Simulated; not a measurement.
Runs of the program on Cu3N. Symmetry: Pm-3m, No. 221, cubic system. The conventional cell has a = 3.807 Å, b = 3.807 Å, c = 3.807 Å, α = 90.00°, β = 90.00°, γ = 90.00°. Cu (site symmetry 4/mmm) is surrounded by 2 N at 1.90 Å. N (site symmetry m-3m) is surrounded by 6 Cu at 1.90 Å.

| level | U | gap on the mesh (eV) | pressure (GPa) |
| --- | --- | --- | --- |
| PBEsol+U | Cu d U = 8 eV | (c) | 1.0 |
| PBEsol+U | Cu d U = 6 eV | 1.66 | -0.5 |
| PBEsol+U | Cu d U = 2 eV | (b) | -3.1 |
| PBEsol | - | 0.93 | -4.2 |
| PBEsol+U | Cu d U = 4 eV | (a) | -1.8 |

Alike in all rows: task density of states; potentials or basis all-electron LAPW, scalar-relativistic; no spin polarisation; cell as given; k mesh 7 × 7 × 7; cutoff (eV) 410; smearing fermi-dirac 0.05 eV; basis error allowed 0.002 eV/atom.

Estimate the missing entries.

(a) 1.49; (b) 1.21; (c) 1.76.

Caveats: an odd mesh through Γ misses points on the zone boundary, where band edges often lie; the density of states is complete only up to the lowest level of the last band computed; U is the effective U less J, on atomic orbitals that reach past the spheres (some runs).

Timing: 5 timed runs behind this (inputs of 4 atoms) took 12 to 15 s of wall time each (median 15 s), on 2 threads of Arm Neoverse V2. Launch command: `dft run input.yaml --threads 2 --pin off --max-ram 8192MiB --backend cpu --events-out ev --progress --plain --runs-dir out`. The hosts were shared, so the times are rough. The program was a development build.
